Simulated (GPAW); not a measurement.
Runs of GPAW 26.7.0 on TiC. It takes space group Fm-3m (No. 225, cubic). Conventional cell: a = 4.331 Å, b = 4.331 Å, c = 4.331 Å, α = 90.00°, β = 90.00°, γ = 90.00°. Around Ti (site symmetry m-3m) lie 6 C at 2.17 Å. Around C (site symmetry m-3m) lie 6 Ti at 2.17 Å. The cell is a database's computed one.

```tsv
task	level	potentials or basis	cell	eigensolver	optimizer	fmax	max steps	convergence	gap on the mesh (eV)	pressure (GPa)
relaxation of cell and atoms	BLYP	PAW data sets generated in the run's folder for this functional, pw	relaxed	davidson	LBFGS	0.02 eV/Å	40	density=1e-05 forces=0.0001	none	0.2
band structure	r2SCAN	GPAW PAW data sets (gpaw-data 1.2.1), pw	as given	-	-	-	-	-	-	0.3
relaxation of cell and atoms	revPBE	the program's PAW data sets (release 1.2.1) made for this functional, pw	relaxed to -2 GPa	-	BFGS	0.02 eV/Å	40	density=1e-05 forces=0.0001	none	-1.9
band structure	BLYP	PAW data sets generated in the run's folder for this functional, pw	as given	davidson	-	-	-	-	-	(a)
```

Alike in all rows: no spin polarisation; k mesh 11 × 11 × 11; cutoff (eV) 800; smearing fermi-dirac 0.05 eV.

Problem. Fill in the values left out.

Solution. (a) 8.7.

Caveats: the real-space grid changes only in steps as the cell moves (some runs); the PAW data sets were made with another functional, which shifts forces and pressure a little (some runs).

A gap of «none» marks a metal or a gap under the smearing width.

Runs at the PBE level aren't shown here.

Wall times with 2 atoms in the input: BLYP band structure, 33 s; BLYP cell relaxation, 67 s; revPBE cell relaxation, 67 s; r2SCAN band structure, 81 s. They ran on one thread of Intel Xeon Platinum 8259CL (Skylake/Cascade Lake). This isn't a like-for-like benchmark. The hosts were shared, so the times are rough.
